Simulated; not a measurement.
## A vibration from a frozen displacement in Al₂O₃

Computed with DFT LDA, scalar-relativistic, plane waves, PAW. The runs took a 420 eV cutoff, a Γ-centred 12×12×4 mesh and Gaussian smearing (0.05 eV). No spin polarisation. Energies are free energies at this smearing, counted from the undisturbed cell; pressure is positive in compression.

Reference structure (relaxed at this level; this form isn't the usual structure):

```xyz
5
Lattice="2.8381 0.0000 0.0000 -1.4191 2.4579 0.0000 0.0000 0.0000 9.3399" Properties=species:S:1:pos:R:3 pbc="T T T"
Al    1.4191    2.4579    1.3726
Al    1.4191    2.4579    7.9673
O     0.0000    1.6386    2.0401
O     1.4191    0.8193    0.0000
O     0.0000    1.6386    7.2999
```

The cell holds layers and no dispersion correction was added, so their binding is poorly described.

Every O atom is moved by x along the Cartesian unit vector (0.000, 0.000, 1.000); the cell and all other atoms stay fixed. The cell's volume is 65.15 Å³; the moved atoms weigh 47.997 u together and the others 53.963 u. Some rows repeat others by symmetry and weren't run.

```csv
x (Å),ΔE (meV/cell),total force on the moved atoms along the move (eV/Å),pressure (GPa)
-0.3000,1680.86,10.6023,4.2185
-0.2625,1302.63,9.5452,3.2362
-0.2250,966.53,8.3623,2.3826
-0.1875,676.59,7.0882,1.6546
-0.1500,435.77,5.7457,1.0537
-0.1125,246.30,4.3518,0.5822
-0.0750,109.84,2.9209,0.2428
-0.0375,27.51,1.4664,0.0384
0.0000,0.00,0.0000,-0.0299
0.0375,27.51,-1.4664,0.0384
0.0750,109.84,-2.9209,0.2428
0.1125,246.30,-4.3518,0.5822
0.1500,435.77,-5.7457,1.0537
0.1875,676.59,-7.0882,1.6546
0.2250,966.53,-8.3623,2.3826
0.2625,1302.63,-9.5452,3.2362
0.3000,1680.86,-10.6023,4.2185
```

Q: What frequency belongs to this motion?

A: The force constant is k = −dF/dx = 39.104 eV/Å², from the parabola through x = -0.0375, 0 and 0.0375. In every cell the moved atoms swing against the rest, so the mass is μ = m₁m₂/(m₁ + m₂) = 25.403 u, and ν̃ = 521.5 cm⁻¹ × √(|k|/μ) = 647 cm⁻¹. To first order in x, and within 1 %, the force on every atom lies along the move and, within each of the two groups, in proportion to the atom's mass, so this is itself a mode at the zone centre of this cell, taken without macroscopic field (the transverse frequency in a polar insulator).

Q: How far does the harmonic law reach?

A: At x = -0.300 Å, kx²/2 = 1759.68 meV against the computed 1680.86 meV (-4.5 %): the well is still close to harmonic there.

Q: The pressure changes with x². What does that say about the frequency under compression?

A: With E = k(V)x²/2, k ∝ V^(−2γ) and x scaling with the cell as V^(1/3), P − P0 = −∂E/∂V = (2γ − 2/3) ΔE/V. At x = 0.0750 Å, V(P − P0) = 65.15 × 0.27273 / 160.2 eV = 110.91 meV and ΔE = 109.84 meV, so γ = 1/3 + V(P − P0)/(2ΔE) = 0.84. This is the Grüneisen parameter of the motion under uniform scaling of the cell: shrinking the cell evenly by 1 % in volume raises the frequency by about 0.84 %.

Cost: 9 runs of about 1.2 core-minutes in all, on Intel Xeon Platinum 8259CL (Skylake/Cascade Lake) (shared hosts).